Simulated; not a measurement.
Task: a G0W0 quasiparticle calculation of CSO, space group Cm, with the Python package of the program (0.2.0). Give the script and its output. Settings: LDA, PAW, cutoff 653 eV, 3×3×3 k-points, fixed occupations.

```
CELL_PARAMETERS angstrom
2.60072 -3.62786 0.00000
2.60072 3.62786 0.00000
-0.93099 0.00000 4.14162
ATOMIC_POSITIONS crystal
C 0.58039 0.58039 0.24835
S 0.31168 0.31168 0.99850
O 0.78374 0.78374 0.43643
```

`cso_gw.py`:
```python
import dft

MESH = (3, 3, 3)
SCF_TOL = 1e-09
N_EMPTY = 2
FILLING = "fixed"


def main() -> None:
    crystal = (
        dft.Lattice.of([2.600716, -3.627861, 0.0], [2.600716, 3.627861, 0.0], [-0.93099, 0.0, 4.141623])
        .atom("C", [0.580387, 0.580387, 0.248345])
        .atom("S", [0.311682, 0.311682, 0.998505])
        .atom("O", [0.783742, 0.783742, 0.436429])
    )

    setup = (
        crystal.calculation()
        .basis(24 * dft.Ha, xc_grid=2)
        .functional(dft.Functional.LDA)
        .kpoints(mesh=MESH)
        .scf(tolerance=SCF_TOL, extra_bands=N_EMPTY)
        .occupations(FILLING)
        .gw(empty_bands=80, screening_cutoff=150, quasiparticle_bands=("v1", "c1"))
    )
    events = []
    result = setup.session().plan().execute(on_event=events.append, runs_dir="gw_run")
    gw = next(e["data"] for e in events if e["event"] == "gw_qp")
    top = gw["frontier_bands"]["highest_filled_band"]
    print(" k band    E_KS   Sigma_x  Sigma_c     Vxc      Z    E_QP (eV)")
    for qp in gw["qp"]:
        print(f"{qp['ik']:2d} {qp['band']:4d} {qp['eps_ks_ev']:7.3f} {qp['sigma_x_ev']:9.3f} {qp['sigma_c_at_ks_ev']:8.3f} {qp['vxc_ev']:8.3f} {qp['z']:6.3f} {qp['e_qp_ev']:8.3f}")
    for key, label in (("eps_ks_ev", "Kohn-Sham"), ("e_qp_ev", "G0W0")):
        filled = max(qp[key] for qp in gw["qp"] if qp["band"] <= top)
        empty = min(qp[key] for qp in gw["qp"] if qp["band"] > top)
        print(f"{label} gap on the mesh: {empty - filled:.3f} eV")
    print("static dielectric eigenvalues (RPA, this mesh):", [round(e, 3) for e in gw["screening"][0]["eps_tensor_eigenvalues"]])


if __name__ == "__main__":
    main()
```

```console
$ python cso_gw.py
 k band    E_KS   Sigma_x  Sigma_c     Vxc      Z    E_QP (eV)
 0    8  -2.182   -19.065    1.383  -15.733  0.808   -3.743
 0    9   2.743    -9.594   -2.072  -14.862  0.817    5.316
 1    8  -2.147   -19.155    1.377  -15.843  0.807   -3.696
 1    9   2.940    -9.750   -2.175  -15.254  0.813    5.603
 2    8  -2.160   -19.078    1.371  -15.771  0.808   -3.710
 2    9   2.856    -9.676   -2.169  -15.135  0.814    5.494
 3    8  -2.251   -19.176    1.442  -15.793  0.807   -3.803
 3    9   3.017    -9.722   -2.209  -15.260  0.813    5.680
 4    8  -2.225   -19.159    1.430  -15.786  0.807   -3.780
 4    9   2.796    -9.305   -2.160  -14.660  0.817    5.369
 5    8  -2.215   -19.016    1.390  -15.682  0.808   -3.772
 5    9   2.863    -9.625   -2.175  -15.080  0.815    5.494
 6    8  -2.257   -19.473    1.527  -16.031  0.806   -3.786
 6    9   2.897    -9.060   -2.285  -14.567  0.817    5.488
 7    8  -2.338   -19.332    1.526  -15.869  0.806   -3.885
 7    9   3.214    -9.828   -2.356  -15.617  0.810    5.944
 8    8  -2.292   -19.072    1.428  -15.682  0.807   -3.862
 8    9   2.736    -9.472   -2.092  -14.737  0.817    5.293
 9    8  -2.431   -19.047    1.511  -15.552  0.807   -4.017
 9    9   3.175    -9.660   -2.328  -15.375  0.812    5.875
Kohn-Sham gap on the mesh: 4.882 eV
G0W0 gap on the mesh: 8.989 eV
static dielectric eigenvalues (RPA, this mesh): [1.768, 1.802, 2.676]
```

The settings weren't tested for convergence. Energy and stress may still move on a finer k-point mesh. The structure comes from a database of computed cells and needn't be a stable or known phase. Mesh, empty bands and screening cutoff are small, so the quasiparticle gap isn't converged, and it is read on the mesh points alone. Spin-orbit coupling is left out, which matters for heavy elements. Timing: 100 s on 1 thread of Arm Neoverse N1 (shared host), peak memory 0.5 GiB.
